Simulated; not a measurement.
**GaAs: response to strain**

Aim: deform GaAs (equal xy, yz and zx engineering shear strains of -1 %) and compute stress, forces and field gradients with LAPW, PAW and all-electron datasets made for the crystal.

Program: an electronic-structure code. Level of theory: DFT PBE, scalar-relativistic. These are calculated values, not measurements.

## Step 1: Starting point

It takes space group F-43m (No. 216, cubic). The conventional cell has a = 5.654 Å, b = 5.654 Å, c = 5.654 Å, α = 90.00°, β = 90.00°, γ = 90.00°. Ga (site symmetry -43m) has 4 As at 2.45 Å as nearest neighbours. As (site symmetry -43m) has 4 Ga at 2.45 Å as nearest neighbours.

Coordinates:

```xyz
2
Lattice="0.0000 2.8269 2.8269 2.8268 0.0000 2.8269 2.8268 2.8269 0.0000" Properties=species:S:1:pos:R:3 pbc="T T T"
Ga    0.0000    0.0000    0.0000
As    4.2403    4.2403    4.2403
```

Atoms are numbered in the order of the input: Ga1, As2.

## Step 2: After the deformation

Space group F-43m before, R3m after.

## Step 3: Full-potential LAPW

Contents of input.yaml:

```yaml
crystal:
  lattice:
    - [-0.0282685, 2.81271575, 2.81271575]
    - [2.81271575, -0.0282685, 2.81271575]
    - [2.81271575, 2.81271575, -0.0282685]
  atoms:
    - { symbol: Ga, position: [0.0, 0.0, 0.0] }
    - { symbol: As, position: [0.75, 0.75, 0.75] }
kpoints:
  mp_grid: { grid: [11, 11, 11] }
  band_path:
    path:
      - [0.0, 0.0, 0.0]
      - [0.5, 0.5, 0.5]
      - [0.2525443832, 0.5, 0.7474556168]
      - [-0.2525443832, 0.2525443832, 0.5]
      - [0.0, 0.0, 0.5]
      - [0.0, 0.0, 0.0]
      - [-0.3762721916, 0.0, 0.3762721916]
      - [0.0, 0.3762721916, 0.6237278084]
      - [0.0, 0.5, 0.5]
    npoints: 5
scf:
  occupations: { method: fermi_dirac, width: 0.05 }
hamiltonian:
  xc: pbe
  pseudopotentials: { kind: all_electron, lapw: { basis_error: 0.0005 } }
output:
  forces: true
  stress: true
  eigenvalues: true
```

Run with:

```console
$ dft run input.yaml --threads 1 --pin off --max-ram 3072MiB --backend cpu --events-out ev --progress --plain --runs-dir out
```

## Step 4: PAW with frozen cores

Contents of input.yaml:

```yaml
crystal:
  lattice:
    - [-0.0282685, 2.81271575, 2.81271575]
    - [2.81271575, -0.0282685, 2.81271575]
    - [2.81271575, 2.81271575, -0.0282685]
  atoms:
    - { symbol: Ga, position: [0.0, 0.0, 0.0] }
    - { symbol: As, position: [0.75, 0.75, 0.75] }
kpoints:
  mp_grid: { grid: [11, 11, 11] }
scf:
  occupations: { method: fermi_dirac, width: 0.05 }
hamiltonian:
  xc: pbe
  pseudopotentials: { kind: paw }
output:
  forces: true
  stress: true
  eigenvalues: true
  efg: { contact_densities: true }
```

## Step 5: Datasets made for this crystal

Edit input.yaml of step 4 so:

```diff
@@ -14,3 +14,3 @@
   xc: pbe
-  pseudopotentials: { kind: paw }
+  pseudopotentials: { kind: all_electron, datasets: crystal }
 output:
```

(Steps that only read results are left out.)

Q: Predict the outcome of this session. Wanted: pressure; largest shear or deviatoric stress.

The runs gave:

```
                                 quantity                                           value
                                 pressure  LAPW 3.33, PAW 3.33, crystal datasets 3.32 GPa
largest shear or deviatoric stress (LAPW)                                        0.80 GPa
```

**Reading.** The largest part of the stress beyond the pressure is 0.80 GPa in size; the atoms are carried along and not relaxed. No run of the undeformed cell stands beside it, so the pressure holds what the given cell had before the change. PAW: stress within 0.01 GPa of LAPW, forces within 1 meV/Å. Crystal datasets: stress within 0.01 GPa of LAPW, forces within 1 meV/Å.

Cost: 3 timed runs behind this (inputs of 2 atoms) needed 5.3 to 40 s of wall time each, on one thread of Intel Xeon 6975P-C (Granite Rapids). The hosts were shared with other jobs. The program was a development build.
